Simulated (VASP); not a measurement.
The system is LiBr.

```xyz
2
Lattice="0.0000 2.7506 2.7506 2.7506 0.0000 2.7506 2.7506 2.7506 0.0000" Properties=species:S:1:pos:R:3 pbc="T T T"
Br    2.7506    2.7506    2.7506
Li    0.0000    0.0000    0.0000
```

Base run:

* Program: VASP 6.6.1
* Functional: HSE03
* Potentials or basis: VASP PAW PBE potentials, release 64 (Br, Li_sv)
* Cutoff: 520 eV
* k mesh: 6 × 6 × 6
* Occupations: gaussian, width 0.02 eV
* Spin: no spin polarisation

Its results: band gap on the k mesh 5.93 eV, direct.

Question: The run is repeated on the same cell with these changes: functional from HSE03 to PBE0. What comes out?

Answer: Band gap on the k mesh 6.85 eV, direct.

Wall times with 2 atoms in the input: PBE0 band structure, 6.1 min; HSE03 band structure, 6.3 min. They ran on 4 MPI ranks of AMD EPYC 9R45 (Zen 5). This isn't a like-for-like benchmark. The hosts were shared, so the times are rough.
